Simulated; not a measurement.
HfPd:

```
Hf Pd
1.0
     3.30558    0.00000    0.00000
     0.00000    3.30558    0.00000
     0.00000    0.00000    3.30558
Hf Pd
1 1
Direct
  0.00000 0.00000 0.00000
  0.50000 0.50000 0.50000
```

The cell comes from a database or a generator and needn't be the stable form of this composition.

- Program: an electronic-structure code
- Task: relaxation of cell and atoms
- Functional: revPBE
- Dispersion: D3(BJ)
- Potentials or basis: all-electron LAPW, scalar-relativistic
- Basis error allowed: 0.001 eV/atom
- k mesh: 8 × 8 × 8
- Occupations: fermi-dirac, width 0.05 eV
- Spin: no spin polarisation

At the start: volume 18.06 Å³/atom.

Problem. How do energy, volume and symmetry change on relaxing?

Solution. Over 4 steps the energy falls by 3.6 meV/atom and the volume is 17.70 Å³/atom (-2.0 %); space group Pm-3m (No. 221, to 0.05 Å).

The path:
```tsv
step	energy change (eV)	largest force (eV/Å)	volume (Å³)
1	0.0000	0.0000	36.12
2	-0.0071	0.0000	35.46
3	-0.0071	0.0000	35.41
4	-0.0071	0.0000	35.41
```

Final structure:
```
Hf Pd
1.0
     3.28369    0.00000    0.00000
     0.00000    3.28369    0.00000
     0.00000    0.00000    3.28369
Hf Pd
1 1
Direct
  0.00000 0.00000 0.00000
  0.50000 0.50000 0.50000
```

Timing: the revPBE+D3(BJ) cell relaxation behind this (2 atoms in its input) needed 36 s (wall time) on one thread of Intel Xeon 6975P-C (Granite Rapids), with a peak memory of 0.39 GiB. The host was shared, so the time is rough. The program was a development build.
